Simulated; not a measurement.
## Convergence test, BaAlSi

All numbers below come from DFT PBE, scalar-relativistic, plane waves, PAW.

```cif
data_structure
_symmetry_space_group_name_H-M 'P 1'
_symmetry_Int_Tables_number 1
_cell_length_a 4.3076
_cell_length_b 4.3076
_cell_length_c 5.2259
_cell_angle_alpha 90.000
_cell_angle_beta 90.000
_cell_angle_gamma 120.000
_cell_volume 83.98
loop_
_atom_site_label
_atom_site_type_symbol
_atom_site_fract_x
_atom_site_fract_y
_atom_site_fract_z
_atom_site_occupancy
Ba1 Ba 0.00000 0.00000 0.00000 1
Al1 Al 0.66667 0.33333 0.50000 1
Si1 Si 0.33333 0.66667 0.50000 1
```

```
plane-wave cutoff : 420 eV
Γ-centred k-mesh  : 6×6×4
spin treatment    : unpolarised
```

The atoms are held and the smearing width on a coarse mesh is swept. Energies are extrapolated to zero smearing and count from the reference run, 12×12×8 Γ-centred mesh, Gaussian smearing 0.1 eV. The cell isn't necessarily relaxed at this level. Spin–orbit coupling is left out. Pressure is positive in compression.

```csv
"rule, width (eV)",ΔE (meV/atom),"ΔF, free energy (meV/atom)",P (GPa)
Gaussian 0.01,-1.23,-0.15,-0.22
Gaussian 0.05,-1.40,-0.70,-0.22
Gaussian 0.1,-1.45,-2.00,-0.20
Gaussian 0.2,-2.23,-6.53,-0.19
Gaussian 0.4,?,?,?
```

(1) Fill in the withheld rows.

## Answers

(1) The withheld rows:

```json
{"rule, width (eV)": "Gaussian 0.4", "ΔE (meV/atom)": "-3.21", "ΔF, free energy (meV/atom)": "-21.3", "P (GPa)": "-0.17"}
```

Cost: 5 timed runs behind this (PBE single point; inputs of 3 atoms) took 1.3 to 1.4 s of wall time each (median 1.4 s), on 2 threads (processor not recorded). The program was a development build.
